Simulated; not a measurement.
TiRh: enthalpy against pressure

TiRh, Pm-3m, a = 3.110 Å. The structure is a Materials Project entry; whether it is the stable form wasn't checked. The program: PBE, PAW, 420 eV, Γ-centred 14×14×14 mesh on 2 atoms, Gaussian smearing 0.10 eV; no spin polarisation. Cell and atoms are relaxed at each pressure, and no other structure is tried, so the rows at high pressure may lie past a change of phase. y is the enthalpy over the state at zero pressure; there V0 = 15.035 Å³/atom. The pressures are the targets, met within 0.05 GPa.

```
P (GPa) y (eV/atom)
   -3.0      -0.2838
    0.0       0.0000
    3.0       0.2793
    8.0       0.7357
   15.0       1.3577
   30.0            ?
   60.0       5.0205
```

**Question.** Fit y = c1 P + c2 P² + c3 P³ to the other rows, say what c1 and c2 mean, and predict the missing value.

**Answer.** Least squares on the rows shown. y = 0.093814 P − 0.00023753 P² + 1.1424×10⁻⁶ P³. Since dH/dP = V, c1 is V0: 0.093814 eV/GPa × 160.2 = 15.029 Å³ against 15.035; c2 = −V0/(2B0) gives B0 = 197 GPa, where a Birch–Murnaghan fit to the volumes of the same runs (not shown) gives 188 GPa: a cubic over this range folds the higher terms into c2. At P = 30.0 the fit asked for gives 2.6315 eV/atom. The run gave 2.6356 eV/atom, so the fit is 0.0041 eV/atom too low, 0.077 % of the span of the series, against an rms of 0.0001 eV/atom on the fitted rows. With a term in P⁴ added, a fit to the same known rows predicts 2.6363 eV/atom, so most of the miss is curvature that the known rows already hold.

Time and hardware: 7 of the runs behind this (inputs of 2 atoms) took 8.9 to 19 s of wall time each (median 17 s), on 1 to 2 threads of Arm Neoverse V1 (where recorded). Among them: PBE cell relaxation, 8.9 s on 2 threads. Some hosts were shared with other jobs. The program was a development build.
